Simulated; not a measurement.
A run of the program is set up as follows.

The input input.yaml:

```yaml
crystal:
  lattice:
    - [2.0327141219, 1.1735880455, 3.7165943]
    - [-2.0327141219, 1.1735880455, 3.7165943]
    - [0.0, -2.3471760909, 3.7165943]
  atoms:
    - { symbol: Sb, position: [0.77090159, 0.77090159, 0.77090159] }
    - { symbol: As, position: [0.22910041, 0.22910041, 0.22910041] }
kpoints:
  mp_grid: { grid: [8, 8, 8] }
scf:
  occupations: { method: gaussian, width: 0.014 }
hamiltonian:
  xc: pbe
  pseudopotentials: { kind: all_electron, lapw: { basis_error: 0.001 } }
output:
  forces: true
  stress: true
  eigenvalues: true
```

Potentials or basis: all-electron LAPW, scalar-relativistic.

Run with:

```console
$ dft run input.yaml --threads 1 --pin off --max-ram 3072MiB --backend cpu --events-out ev --progress --plain --runs-dir out
```

Task: Estimate the band gap on the k mesh.

Result: None (metal or under the smearing width).

Task: Estimate the largest force.

Result: 0.161 eV/Å.

Task: Estimate the pressure.

Result: 1.2 GPa.

Stress tensor (GPa, compression positive):
```
1.37 0.00 0.00
0.00 1.37 0.00
0.00 0.00 0.71
```

The run has no spin-orbit coupling, so splittings on Sb are missing.

Cost: a run of the PBE single point behind this (2 atoms in its input) took 37 s on one thread of Arm Neoverse V1, with a peak memory of 0.37 GiB. The host was shared, and the program was a development build.
